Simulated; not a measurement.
SrHfN2 under changes of volume

One of the cells (14.447 Å³/atom); the others are scaled copies at fixed shape and fractional positions:

```
CELL_PARAMETERS angstrom
1.67836 0.96900 5.92203
-1.67836 0.96900 5.92203
0.00000 -1.93801 5.92203
ATOMIC_POSITIONS crystal
Hf 0.50000 0.50000 0.50000
Sr 0.00000 0.00000 0.00000
N 0.76737 0.76737 0.76737
N 0.23263 0.23263 0.23263
```

The cell comes from a database or a generator and needn't be the stable form of this composition.

| Quantity | Value |
| --- | --- |
| Program | unnamed code |
| Functional | PBE |
| Potentials or basis | built-in PAW |
| Cutoff | 420 eV (not typed: the program's choice for these potentials) |
| k mesh | 9 × 9 × 9 |
| Occupations | fermi-dirac, width 0.05 eV |
| Spin | no spin polarisation |

```csv
volume (Å³/atom),energy over the lowest point (meV/atom),pressure (GPa),gap on the mesh (eV),largest force (eV/Å)
13.580,31.36,11.8,0.26,0.454
13.869,13.91,7.6,0.30,0.335
14.158,3.69,3.8,0.34,0.224
14.447,0.00,0.3,0.37,0.120
14.736,2.22,-2.8,0.41,0.022
15.025,9.75,-5.6,0.44,0.070
15.314,?,?,?,?
```

Q: What does the run at 15.314 Å³/atom give?

A: Energy over the lowest point 22.06 meV/atom; pressure -8.1 GPa; gap on the mesh 0.47 eV; largest force 0.155 eV/Å.

Worked out: A Birch-Murnaghan fit of order 3 (a polynomial in V^(-2/3)) to the other rows has its minimum at 14.48 Å³/atom with B0 = V·E''(V) = 162 GPa and B' = 4.1 at fixed shape and positions, which overstates the stiffness. It gives 22.10 meV/atom at 15.314 Å³/atom, against the run's 22.06, and -dE/dV = -8.1 GPa, against -8.1. A straight line through the other rows of the gap, of slope 1.78 eV per unit of ln V, extrapolates to 0.48 eV, against the run's 0.47.

Energies are extrapolated to zero smearing.

Caveats: odd divisions of the mesh miss points on the zone boundary, where band edges often lie, so the gap on the mesh can be too wide; spin-orbit coupling is left out, which moves the levels of the heavy elements.

A mesh can miss the band edges.

Time and hardware: 7 timed runs behind this (PBE single point; inputs of 4 atoms) needed 4.3 to 5.9 s of wall time each (median 4.8 s), on 2 threads of Intel Xeon at 2.7 GHz. Launch command: `dft run input.yaml --threads 2 --pin off --max-ram 5120MiB --backend cpu --events-out ev --progress --plain --runs-dir out`. The hosts were shared, so the times are rough. The program was a development build.
